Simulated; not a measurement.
CuPd: the effect of functional

Crystal: CuPd.

```
Pd Cu
1.0
     1.51733   -2.19697    0.00000
     1.51733    2.19697    0.00000
     0.00000    0.00000    4.18800
Pd Cu
1 1
Direct
  0.50000 0.50000 0.50000
  0.00000 0.00000 0.00000
```

The cell comes from a database or a generator and needn't be the stable form of this composition.

Alike in all runs:

| Quantity | Value |
| --- | --- |
| Program | unnamed code |
| Task | band structure |
| Potentials or basis | all-electron LAPW, scalar-relativistic |
| Cutoff | 297 eV (chosen from the basis error) |
| Basis error allowed | 0.001 eV/atom |
| k mesh | 11 × 11 × 7 |
| Occupations | fermi-dirac, width 0.05 eV |
| Spin | no spin polarisation |

Q: One run gave: pressure -8.5 GPa. Which functional did it use?
A. PBEsol
B. LDA
C. r2SCAN

A: A.

| functional | pressure (GPa) |
| --- | --- |
| PBEsol | -8.5 |
| LDA | -13.8 |
| r2SCAN | -5.4 |

Timing: 3 timed runs behind this (inputs of 2 atoms) took 34 to 39 s of wall time each, on one thread of Intel Xeon Platinum 8488C (Sapphire Rapids). The hosts were shared, so the times are rough. The program was a development build.
